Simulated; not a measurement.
CaHN: the gap under pressure

CaHN, I4mm, a = 3.494 Å, c = 5.630 Å. The structure is a Materials Project entry; whether it is the stable form wasn't checked. The program: PBEsol, PAW, 420 eV, Γ-centred 12×12×12 mesh on 3 atoms, Gaussian smearing 0.02 eV; no spin polarisation. Cell and atoms are relaxed at each pressure, and no other structure is tried, so the rows at high pressure may lie past a change of phase. The gap is sought over the whole zone. The pressures are the targets, met within 0.05 GPa.

```
P (GPa) gap y (eV)
   -3.0           ?
    0.0       2.221
    3.0       2.350
    8.0       2.527
   15.0       2.644
   30.0       2.520
   60.0       2.151
```

Q: Fit y = E0 + αP + βP² to the other rows and predict the missing gap.

A: Least squares on the rows shown. y = 2.2906 + 0.024392 P − 0.00045018 P². So α = 24.4 meV/GPa, but the rows at 0 and 3 GPa alone give 43 meV/GPa, so the parabola doesn't give the slope at zero pressure. With a term in P³ added, the coefficient of P becomes 0.05443, 123 % more, which shows how far this figure hangs on the form. At P = -3.0 the fit asked for gives 2.213 eV. The run gave 2.068 eV, so the fit is 0.145 eV too high, 25 % of the span of the series, against an rms of 0.068 eV on the fitted rows. The row lies outside the fitted range. With a term in P³ added, a fit to the same known rows predicts 2.032 eV, so most of the miss is curvature that the known rows already hold. Also, among the fitted rows a band edge sits at another point of the zone at 15, 30, 60 GPa than at zero pressure, so one curve spans more than one gap, which can bend the series.

Semilocal functionals give gaps under the measured ones; changes of the gap mostly carry over better.

Run times: 14 of the runs behind this (inputs of 3 atoms) needed 8.4 to 75 s of wall time each (median 23 s), on one thread (processor not recorded). Of these: PBEsol cell relaxation, 75 s. The program was a development build.
